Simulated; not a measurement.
H9RhN3Cl3 — ¹⁴N nuclear quadrupole resonance

Cell: a Materials Project structure (computed, not necessarily an observed phase), taken as it stands.

Space group P2_1/m (No. 11); a = 5.5888, b = 9.8704, c = 7.0463 Å, β = 93.29°.

```csv
site,Wyckoff,site symmetry,x,y,z
H1,4f,1,0.0869,0.6115,0.1554
H5,4f,1,0.3218,0.5085,0.1614
H9,4f,1,0.2592,0.6005,0.9689
H13,4f,1,0.3856,0.6654,0.5548
H17,2e,m,0.1478,0.7500,0.4654
Rh,2e,m,0.4940,0.7500,0.2200
N21,4f,1,0.2603,0.6018,0.1149
N25,2e,m,0.3325,0.7500,0.4788
Cl27,2e,m,0.6650,0.7500,0.9150
Cl29,4f,1,0.7562,0.5747,0.3432
```

One atom of each set is listed.

All values are calculated (DFT, r2SCAN, plane waves and PAW, scalar-relativistic, 500 eV cutoff, Γ-centred 5×3×4 k-points, Fermi–Dirac smearing 0.02 eV), not measured.

¹⁴N: I = 1, Q = 20.44 mb (year-2017 value). Static lattice, zero field.

Task: Predict the zero-field ¹⁴N lines of each site.

Result: For I = 1 the lines are ν± = (3/4)|C_Q|(1 ± η/3) and ν₀ = |C_Q|η/2.

```tsv
site	atoms	V_zz (10²¹ V/m²)	C_Q (MHz)	η	line frequencies (MHz)
N21	4	-2.68	-1.32	0.18	0.118, 0.935, 1.05
N25	2	-2.65	-1.31	0.16	0.107, 0.928, 1.04
```

The largest force is 0.4 eV/Å, so the atoms aren't at the calculated equilibrium and relaxing them would move these values. Without spin–orbit coupling (the program notes it for Rh) the gradients can shift by some per cent, and by up to a factor of two, as the program warns.

Time and hardware: the run behind this (32 atoms in its input) took 82 s of wall time on one thread of Intel Xeon 6975P-C (Granite Rapids). Launch command: `dft run input.yaml --threads 1 --pin off --max-ram 2560MiB --backend cpu --events-out ev --progress --plain --runs-dir out`. The host was shared, so the time is rough. The program was a development build.
